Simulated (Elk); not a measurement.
Structure from Materials Project entry mp-24722 (possibly hypothetical), not relaxed further.

A run on HRh: DFT, AM05, all-electron APW+lo, Dirac cores, scalar-relativistic bands (Elk 11.2.3 with local patches). The input:

```
tasks
  0
  110
  115
  15

xctype
  30

rgkmax
  8.0

gmaxvr
  16.0

lmaxapw
  10

lmaxo
  7

lmaxi
  3

nrmtscf
  2.0

nempty
  8

epspot
  1e-06

epsengy
  1e-05

maxscl
  120

hmaxvr
  6.0

lradstp
  4

swidth
  0.001

reducebf
  0.5

spinpol
  .true.

tforce
  .true.

sppath
  './'

avec
  0.00000000000 3.80303391820 3.80303391820
  3.80303391820 0.00000000000 3.80303391820
  3.80303391820 3.80303391820 0.00000000000

atoms
  2
  'H.in'
  1
  0.500000000000 0.500000000000 0.500000000000   0.000 0.000 0.000
  'Rh.in'
  1
  0.000000000000 0.000000000000 0.000000000000   0.000 0.000 0.500

ngridk
  14 14 14
```

Sphere radii set in the species files: Rh 2.26, H 1.22 bohr.

Messages:

```
Error(init0): requested spin-polarised run with spin-unpolarised
 exchange-correlation functional
```

Task: Did this run give a result to trust?

Result: No result was made: Error(init0): requested spin-polarised run with spin-unpolarised exchange-correlation functional.

The Elk run behind this (2 atoms in its input) lasted 0.03 s of wall time on one thread (processor not recorded).
